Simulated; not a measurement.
CrTe2:

```xyz
3
Lattice="3.8633 0.0000 0.0000 -1.9316 3.3457 0.0000 0.0000 0.0000 6.1996" Properties=species:S:1:pos:R:3 pbc="T T T"
Te    1.9316    1.1152    4.6365
Te    0.0000    2.2305    1.5631
Cr    0.0000    0.0000    3.0998
```

The cell is a database's computed one.

Base run:

| Quantity | Value |
| --- | --- |
| Program | unnamed code |
| Functional | PBEsol |
| Potentials or basis | built-in PAW |
| Cutoff | 420 eV |
| Density cutoff | 1680 eV |
| k mesh | 8 × 8 × 5 |
| Occupations | fermi-dirac, width 0.05 eV |
| Spin | collinear spin, ferromagnetic start |
| Starting moments | [0.0, 0.0, 3.0] μB |
| Hubbard terms | Cr d U = 4 eV |

Its results: band gap on the k mesh none (metal or under the smearing width); pressure 0.7 GPa; net moment 2.78 μB per cell; site moments Te -0.27; Cr +3.41 μB; largest force 0.300 eV/Å.

Question: The run is repeated on the same cell with these changes: hubbard terms from Cr d U = 4 eV to Cr d U = 1 eV. What comes out?

Answer: Band gap on the k mesh none (metal or under the smearing width); pressure -2.8 GPa; net moment 2.57 μB per cell; site moments Te -0.18; Cr +2.92 μB; largest force 0.139 eV/Å.

Caveats: the magnetic or orbital state may not be the lowest; this functional lacks dispersion, which binds the layers, so the pressure and a relaxed spacing across them are unreliable; a cell with one magnetic atom can't hold antiferromagnetic order, which such compounds often take; the PAW data sets come from PBE, with cores solved anew for the run's functional, which leaves a small shift of forces and pressure; the U is typed as a test and isn't derived for this compound.

Not every run made on this cell is shown here.

Of two timed runs behind this (PBEsol+U band structure; inputs of 3 atoms), the shorter took 13 s of wall time and the longer 2.2 min, on 2 threads of Arm Neoverse V2. Launch command: `dft run input.yaml --threads 2 --pin off --max-ram 5632MiB --backend cpu --events-out ev --progress --plain --runs-dir out`. The hosts were shared, so the times are rough. The program was a development build.
